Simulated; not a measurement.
## NbRh: the effect of functional

Crystal: NbRh.

```
CELL_PARAMETERS angstrom
4.51000 0.00000 0.00000
0.00000 2.81300 0.00000
0.00000 0.00000 4.80800
ATOMIC_POSITIONS crystal
Rh 0.75000 0.50000 0.32800
Rh 0.25000 0.50000 0.67200
Nb 0.75000 0.00000 0.81800
Nb 0.25000 0.00000 0.18200
```

Alike in all runs:

```yaml
Program: an electronic-structure code
Task: band structure
Potentials_or_basis: all-electron LAPW, scalar-relativistic
Basis_error_allowed: 0.002 eV/atom
k_mesh: 6 × 9 × 6
Occupations: fermi-dirac, width 0.05 eV
Spin: no spin polarisation
```

```csv
functional,cutoff,pressure (GPa),largest force (eV/Å)
PBEsol,236 eV (chosen from the basis error),?,?
LDA,235 eV (chosen from the basis error),-3.4,0.65
r2SCAN,236 eV (chosen from the basis error),6.5,0.70
```

**Question.** What does the run with functional PBEsol give?

**Answer.** Pressure 1.7 GPa; largest force 0.66 eV/Å.

Wall times with 4 atoms in the input: LDA band structure, 58 s; PBEsol band structure, 61 s; r2SCAN band structure, 64 s. They ran on 2 threads of Arm Neoverse V2. Each time covers all that its run computed. The hosts were shared, and the program was a development build.
